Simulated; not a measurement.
# Ta2C (P-3m1): convergence with k mesh

Aim: find how far k mesh must go before the results for Ta2C settle, at PBE. This setting moves, with any that are tied to it; all else stays.

Program: an electronic-structure code. These are calculated values, not measurements. Logs are shortened: lines on timing, memory, paths and dates and some standing lists are left out, and cuts for length are marked.

## 1. Starting point

The structure is trigonal, space group P-3m1 (No. 164). The conventional cell has a = 3.106 Å, b = 3.106 Å, c = 4.946 Å, α = 90.00°, β = 90.00°, γ = 120.00°. Around Ta (site symmetry 3m) lie 3 C at 2.18 Å. C (site symmetry -3m) has 6 Ta at 2.18 Å as nearest neighbours.

## 2. With k mesh 3 × 3 × 2

input.yaml

```yaml
crystal:
  lattice:
    - [3.1059, 0.0, 0.0]
    - [-1.55295, 2.6897883016, 0.0]
    - [0.0, 0.0, 4.9464]
  atoms:
    - { symbol: Ta, position: [0.6666666667, 0.3333333333, 0.74799] }
    - { symbol: Ta, position: [0.3333333333, 0.6666666667, 0.25201] }
    - { symbol: C, position: [0.0, 0.0, 0.0] }
hamiltonian:
  xc: pbe
  pseudopotentials: { kind: paw, level: accurate }
kpoints:
  mp_grid: { grid: [3, 3, 2] }
scf:
  occupations: { method: gaussian, width: 0.1 }
output:
  forces: true
  stress: true
  eigenvalues: true
```

Potentials or basis: built-in PAW earlier set.

On the command line:

```sh
$ dft run input.yaml --threads 2 --pin off --max-ram 5632MiB --backend cpu --events-out ev --progress --plain --runs-dir out
```

What it wrote:

```text
Warning: RAYON_NUM_THREADS=2 ignored (pool sized by the plan → 2); use --threads N
Engine: dft, x86_64-unknown-linux-gnu
Pseudopotentials: kind: paw, level: accurate
Pseudopotential: Ta, paw, valence charge 27, recommended cutoff 640 eV (high), Ta.paw
Pseudopotential: C, paw, valence charge 4, recommended cutoff 800 eV (normal), C.paw#accurate
Functional definition: PBE
  parameter kappa = 0.804
  parameter beta = 0.06672455060314922
  exchange = pbe_x(kappa = kappa, mu = beta*pi^2/3)
  correlation = pbe_c(beta = beta)
Crystal: 3 atoms, lattice volume = 41.323 Å³
Basis set: ecut = 800 eV, 2117 PW (Γ), exchange–correlation on 60×60×96 points (8 copies of the dense FFT grid, shifted against one another)
Bands: 35, of which v1, the nominal top of the filled ones, is band 29 counted from 1 (28 counted from 0)
Symmetry: 12 space group operations
Space group: P-3m1 (ITA 164), of the structure as read, at distance tolerance 3.5e-5 Å
k-points: 6 of 18
Non-local potential: Ta, projectors of the file, l = 0: 3, l = 1: 3, l = 2: 2, l = 3: 3
Non-local potential: C, projectors of the file, l = 0: 2, l = 1: 2, l = 2: 2, l = 3: 1, l = 4: 1
PAW form: soft (Blöchl's): semilocal exchange-correlation on the pseudo side does not see the compensation charge
PAW one-centre angular grid: Ta, 590 points (default); XC on 96 Gauss nodes
PAW one-centre angular grid: C, 194 points (default); XC on 64 Gauss nodes
Initial density: superposition of atomic densities (chi_scale 0.1, normalization cell, long waves kept (reshape's long-wave potential 0.03 eV rms))
Initial wavefunctions: pseudopotential atomic-orbital guess
Functional: x = pbe(κ = 0.804, μ = 0.2195149727645171), c = pbe(β = 0.06672455060314922)
SCF iter   1: F=—  HF=-33817.022857 eV  |F-HF|=—  |Δ(HF+E_count)|=         —  Δρ=7.76e-2  dr2=3.20e0  ethr=3.10e-3  ⟨swp⟩=4.5  Hψ=668  notcnv=0
preconditioner: auto → Resta (q_TF=auto, 2.887 Å⁻¹)  ε∞=4.8  [insulator: Δε(μ)=0.589 eV  Ē_g=21.694 eV  σ=0.100 eV  W_gap=1.00  n_scr=22 (ndim 8)  ℏωp=42.4 eV  f_vac=0.000  D(μ)=0.00/eV (n_scr^D=0)  ε∞_Penn≈4.8]
SCF iter   2: F=—  HF=-33816.214167 eV  |F-HF|=—  |Δ(HF+E_count)|=   8.09e-1  Δρ=2.94e-2  dr2=3.50e-1  ethr=3.10e-3  ⟨swp⟩=3.2  Hψ=400  notcnv=0  defer=6
SCF iter   3: F=—  HF=-33816.123129 eV  |F-HF|=—  |Δ(HF+E_count)|=   9.10e-2  Δρ=1.40e-2  dr2=7.21e-2  ethr=6.03e-4  ⟨swp⟩=2.7  Hψ=380  notcnv=0  defer=6
SCF iter   4: F=—  HF=-33816.110567 eV  |F-HF|=—  |Δ(HF+E_count)|=   1.26e-2  Δρ=5.25e-3  dr2=5.84e-3  ethr=1.24e-4  ⟨swp⟩=2.0  Hψ=412  notcnv=0  defer=6
SCF iter   5: F=—  HF=-33816.109934 eV  |F-HF|=—  |Δ(HF+E_count)|=   6.33e-4  Δρ=1.19e-3  dr2=3.17e-4  ethr=1.01e-5  ⟨swp⟩=2.0  Hψ=337  notcnv=0
automatic band count: iteration 5 solves 34 bands in place of 35: the levels show a gap, and the empty bands left out lie too high to hold charge; the band table lists the bands solved (type scf.n_extra_bands for more)
SCF iter   6: F=—  HF=-33816.109871 eV  |F-HF|=—  |Δ(HF+E_count)|=   6.26e-5  Δρ=2.30e-4  dr2=1.14e-5  ethr=5.47e-7  ⟨swp⟩=2.0  Hψ=349  notcnv=0
SCF iter   7: F=—  HF=-33816.109832 eV  |F-HF|=—  |Δ(HF+E_count)|=   3.86e-5  Δρ=3.86e-5  dr2=3.42e-7  ethr=1.96e-8  ⟨swp⟩=2.0  Hψ=376  notcnv=0
SCF iter   8: F=-33816.109832 eV  HF=-33816.109832 eV  |F-HF|=7.26e-9  |Δ(HF+E_count)|=   4.59e-7  Δρ=7.67e-6  dr2=1.34e-8  ethr=1.72e-10  ⟨swp⟩=6.3  Hψ=995  notcnv=0
SCF 1 converged in 8 iterations: F = -33816.109832 eV  dr2 = 1.34e-8
SCF converged after 8 iterations
Free energy (F): -33816.109832 eV
Harris-Foulkes:  -33816.109832 eV  (|F-HF|=7.26e-9)
Internal energy: -33816.109814 eV  (E = F + TS)
E sigma→0 (E₀):  -33816.109823 eV
Entropy (-TS):   -0.000018 eV (-0.006 meV/atom)
Fermi energy:    22.336305 eV
--- Per-component energies (eV) ---
  E_band       = -14.208020
  E_kinetic    = 1122.951822
  E_local      = -18434.344497  (includes V_loc(G=0)·N_el)
  E_nonlocal   = 4961.281180
  E_hartree    = 6139.753027
  E_xc         = -1257.412212
  E_vxc        = -657.535831  (∫ρ·V_xc dr)
  E_paw        = -14817.096508  (= ΣΔE_a, less E_core_relax)
  E_vpaw       = 713.934331  (= ΣTr[D̂ρ^β], less what the cores' own moments, if any, meet on the grid)
  E_core_relax = -0.000201  (the energy of the cores' relaxation)
  E_aug_tail   = 0.000000  (compensation charges beyond the density's cutoff)
  E_ewald      = -11531.242425
  E_smearing   = -0.000018  (= −TS)
  E_closure    = -0.000000  (closes the sum)
  Σ components = -33816.109832   (vs F -33816.109832, Δ=0.00e0)
--- Forces (eV/Å), atoms counted from 1 ---
  atom   1  Ta     0.00000000    -0.00000000     0.31943060
  atom   2  Ta    -0.00000000     0.00000000    -0.31943060
  atom   3  C      0.00000000    -0.00000000     0.00000000
  max |Σ_I F_I| component: 1.05e-30 eV/Å
--- Stress (GPa, compression-positive) ---
        4.064130      -0.000000       0.000000
       -0.000000       4.064130      -0.000000
        0.000000      -0.000000       4.842192
  P = ⅓ Tr σ = 4.3235 GPa (43.235 kbar)
--- Band table (eV; the first three rows and the last of 6) ---
  k-point 0: bands = ["-45.7609", "-45.6938", "-12.6920", "-12.0452", "-12.0452", "-11.9346", "-11.9346", "-11.8186", "2.4435", "2.4498", "2.4724", "2.4724", "2.4836", "2.4859", "2.4859", "2.4986", "2.5001", "2.5001", "2.5009", "2.5107", "2.5218", "2.5218", "9.0683", "15.2357", "18.4544", "18.4544", "19.0557", "22.0935", "22.5921", "22.5921", "23.2416", "23.2416", "24.4713", "24.4713"]
  k-point 1: bands = ["-45.7275", "-45.7273", "-12.3098", "-12.2305", "-11.9946", "-11.9946", "-11.9855", "-11.9855", "2.4433", "2.4459", "2.4684", "2.4684", "2.4745", "2.4745", "2.4975", "2.4997", "2.4998", "2.5002", "2.5179", "2.5179", "2.5202", "2.5202", "9.5461", "14.4367", "18.2189", "18.2189", "20.3141", "20.5235", "21.8214", "21.8214", "25.0242", "25.0242", "25.5659", "25.5659"]
  k-point 2: bands = ["-45.7196", "-45.6808", "-12.5122", "-12.4374", "-12.3555", "-12.1912", "-11.9936", "-11.9372", "2.4582", "2.4700", "2.4707", "2.4718", "2.4735", "2.4851", "2.4857", "2.4914", "2.4927", "2.4982", "2.5044", "2.5078", "2.5203", "2.5257", "10.4413", "15.6357", "17.3409", "18.2610", "18.9456", "20.2153", "21.4185", "23.9104", "24.6303", "25.3268", "26.0493", "26.7728"]
  k-point 5: bands = ["-45.6866", "-45.6866", "-12.5412", "-12.5412", "-12.4382", "-12.3960", "-11.9851", "-11.9851", "2.4596", "2.4596", "2.4768", "2.4832", "2.4832", "2.4873", "2.4896", "2.4896", "2.4950", "2.4993", "2.4993", "2.4998", "2.5171", "2.5171", "11.0039", "16.3484", "16.3484", "17.9118", "20.5849", "20.9644", "20.9644", "23.3564", "24.4597", "24.4597", "27.2060", "27.2060"]
```

Run time: 6.6 s. Hardware: 2 threads of Intel Xeon at 2.50GHz (Skylake/Cascade Lake), shared host; peak memory 0.37 GiB.

Results:

- Free energy: -33816.1098 eV
- Pressure: 4.3 GPa
- Largest force: 0.319 eV/Å
- Band gap on the k mesh: none (metal or under the smearing width)

## 3. With k mesh 4 × 4 × 2

input.yaml: that of step 2 with these lines changed.

```diff
@@ -13,3 +13,3 @@
 kpoints:
-  mp_grid: { grid: [3, 3, 2] }
+  mp_grid: { grid: [4, 4, 2] }
 scf:
```

Potentials or basis: built-in PAW earlier set.

On the command line:

```sh
$ dft run input.yaml --threads 2 --pin off --max-ram 5632MiB --backend cpu --events-out ev --progress --plain --runs-dir out
```

It took 6.4 s on 2 threads of Intel Xeon at 2.50GHz (Skylake/Cascade Lake), shared host; peak memory 0.38 GiB.

Results:

| Item | Value |
| --- | --- |
| Free energy | -33816.0972 eV |
| Pressure | 3.4 GPa |
| Largest force | 0.385 eV/Å |

## 4. With k mesh 5 × 5 × 3

input.yaml: that of step 3 with these lines changed.

```diff
@@ -13,3 +13,3 @@
 kpoints:
-  mp_grid: { grid: [4, 4, 2] }
+  mp_grid: { grid: [5, 5, 3] }
 scf:
```

On the command line:

```sh
$ dft run input.yaml --threads 2 --pin off --max-ram 5632MiB --backend cpu --events-out ev --progress --plain --runs-dir out
```

It took 11 s on 2 threads of Intel Xeon at 2.50GHz (Skylake/Cascade Lake), shared host; peak memory 0.4 GiB.

What came out:

```
Free energy            : -33816.0190 eV
Pressure               : 3.8 GPa
Largest force          : 0.456 eV/Å
Band gap on the k mesh : none (metal or under the smearing width)
```

## 5. With k mesh 6 × 6 × 3

input.yaml: that of step 4 with these lines changed.

```diff
@@ -13,3 +13,3 @@
 kpoints:
-  mp_grid: { grid: [5, 5, 3] }
+  mp_grid: { grid: [6, 6, 3] }
 scf:
```

On the command line:

```sh
$ dft run input.yaml --threads 2 --pin off --max-ram 5632MiB --backend cpu --events-out ev --progress --plain --runs-dir out
```

It took 10 s on 2 threads of Intel Xeon at 2.50GHz (Skylake/Cascade Lake), shared host; peak memory 0.41 GiB.

Results:

- Free energy: -33815.9740 eV
- Pressure: 4.0 GPa
- Largest force: 0.433 eV/Å
- Band gap on the k mesh: none (metal or under the smearing width)

## 6. With k mesh 7 × 7 × 4

input.yaml: that of step 5 with these lines changed.

```diff
@@ -13,3 +13,3 @@
 kpoints:
-  mp_grid: { grid: [6, 6, 3] }
+  mp_grid: { grid: [7, 7, 4] }
 scf:
```

Potentials or basis: built-in PAW earlier set.

On the command line:

```sh
$ dft run input.yaml --threads 2 --pin off --max-ram 5632MiB --backend cpu --events-out ev --progress --plain --runs-dir out
```

It took 15 s on 2 threads of Intel Xeon at 2.50GHz (Skylake/Cascade Lake), shared host; peak memory 0.43 GiB.

It converged, with:

* Free energy: -33815.9553 eV
* Pressure: 4.2 GPa
* Largest force: 0.436 eV/Å
* Band gap on the k mesh: none (metal or under the smearing width)

## 7. With k mesh 9 × 9 × 5

input.yaml: that of step 6 with these lines changed.

```diff
@@ -13,3 +13,3 @@
 kpoints:
-  mp_grid: { grid: [7, 7, 4] }
+  mp_grid: { grid: [9, 9, 5] }
 scf:
```

On the command line:

```sh
$ dft run input.yaml --threads 2 --pin off --max-ram 5632MiB --backend cpu --events-out ev --progress --plain --runs-dir out
```

Run time: 19 s. Hardware: 2 threads of Intel Xeon at 2.50GHz (Skylake/Cascade Lake), shared host; peak memory 0.48 GiB.

Results (log left out):

| Property | Result |
| --- | --- |
| Free energy | -33815.9601 eV |
| Pressure | 4.1 GPa |
| Largest force | 0.237 eV/Å |
| Band gap on the k mesh | none (metal or under the smearing width) |

## 8. With k mesh 11 × 11 × 6

input.yaml: that of step 7 with these lines changed.

```diff
@@ -13,3 +13,3 @@
 kpoints:
-  mp_grid: { grid: [9, 9, 5] }
+  mp_grid: { grid: [11, 11, 6] }
 scf:
```

On the command line:

```sh
$ dft run input.yaml --threads 2 --pin off --max-ram 5632MiB --backend cpu --events-out ev --progress --plain --runs-dir out
```

It took 32 s on 2 threads of Intel Xeon at 2.50GHz (Skylake/Cascade Lake), shared host; peak memory 0.55 GiB.

The run converged. Its results:

```
Free energy            : -33815.9630 eV
Pressure               : 4.1 GPa
Largest force          : 0.219 eV/Å
Band gap on the k mesh : none (metal or under the smearing width)
```

## 9. With k mesh 13 × 13 × 8

input.yaml: that of step 8 with these lines changed.

```diff
@@ -13,3 +13,3 @@
 kpoints:
-  mp_grid: { grid: [11, 11, 6] }
+  mp_grid: { grid: [13, 13, 8] }
 scf:
```

Potentials or basis: built-in PAW earlier set.

On the command line:

```sh
$ dft run input.yaml --threads 2 --pin off --max-ram 5632MiB --backend cpu --events-out ev --progress --plain --runs-dir out
```

Wall time 45 s (2 threads of Intel Xeon at 2.50GHz (Skylake/Cascade Lake), shared host); peak memory 0.67 GiB.

Results (log left out):

```
Free energy            : -33815.9664 eV
Pressure               : 4.1 GPa
Largest force          : 0.213 eV/Å
Band gap on the k mesh : none (metal or under the smearing width)
```

## 10. With k mesh 16 × 16 × 9

input.yaml: that of step 9 with these lines changed.

```diff
@@ -13,3 +13,3 @@
 kpoints:
-  mp_grid: { grid: [13, 13, 8] }
+  mp_grid: { grid: [16, 16, 9] }
 scf:
```

On the command line:

```sh
$ dft run input.yaml --threads 2 --pin off --max-ram 5632MiB --backend cpu --events-out ev --progress --plain --runs-dir out
```

Run time: 64 s. Hardware: 2 threads of Intel Xeon at 2.50GHz (Skylake/Cascade Lake), shared host; peak memory 0.84 GiB.

Results (log left out):

```yaml
Free_energy: -33815.9652 eV
Pressure: 4.1 GPa
Largest_force: 0.248 eV/Å
Band_gap_on_the_k_mesh: none (metal or under the smearing width)
```

## 11. The series at a glance

```csv
k mesh,"energy less the tightest run, at zero smearing (meV/atom)",pressure (GPa),largest force (eV/Å),SCF cycles,CPU time (s),peak memory (GiB)
3 × 3 × 2,-48.76,4.32,0.319,8,4.3,0.37
4 × 4 × 2,-44.56,3.40,0.385,8,4.8,0.38
5 × 5 × 3,-18.11,3.79,0.456,9,7.2,0.4
6 × 6 × 3,-3.17,3.99,0.433,8,8,0.41
7 × 7 × 4,3.21,4.24,0.436,8,12,0.43
9 × 9 × 5,1.68,4.14,0.237,8,19,0.48
11 × 11 × 6,0.79,4.06,0.219,9,34,0.55
13 × 13 × 8,-0.53,4.09,0.213,9,56,0.67
16 × 16 × 9,0.00,4.08,0.248,9,88,0.84
```

Against the tightest run, the energy stays within 1 meV/atom from 11 × 11 × 6 on; the pressure stays within 0.1 GPa from 9 × 9 × 5 on. Not settled before the last step: the largest force (to 0.005 eV/Å). Meshes of other sizes hit other points, so gaps and Fermi surfaces needn't settle smoothly. The tightest run that finished is the yardstick and may itself not be fully converged.
